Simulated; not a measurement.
A run of the program:

input.yaml

```yaml
crystal:
  lattice:
    - [3.187, 0.0, 0.0]
    - [0.0, 3.187, 0.0]
    - [0.0, 0.0, 3.187]
  atoms:
    - { symbol: Ta, position: [0.5, 0.5, 0.5] }
    - { symbol: Ru, position: [0.0, 0.0, 0.0] }
kpoints:
  mp_grid: { grid: [8, 8, 8] }
  band_path:
    path:
      - [0.0, 0.0, 0.0]
      - [0.0, 0.5, 0.0]
      - [0.5, 0.5, 0.0]
      - [0.0, 0.0, 0.0]
      - [0.5, 0.5, 0.5]
      - [0.0, 0.5, 0.0]
    npoints: 8
scf:
  occupations: { method: fermi_dirac, width: 0.05 }
hamiltonian:
  xc: lda
  pseudopotentials: { kind: all_electron, lapw: { basis_error: 0.001 } }
output:
  forces: true
  stress: true
  eigenvalues: true
```

Potentials or basis: all-electron LAPW, scalar-relativistic.

The run is started by

```sh
$ dft run input.yaml --threads 1 --pin off --max-ram 3072MiB --backend cpu --events-out ev --progress --plain --runs-dir out
```

Hardware: 1 thread of Arm Neoverse V1, with other jobs on the host.

Question: Estimate the wall time of this run.

Answer: It took 25 s on 1 thread of Arm Neoverse V1 (shared host), peak memory 0.34 GiB. Counts: scf iterations 12, plane waves 341, k points 35, bands 42.
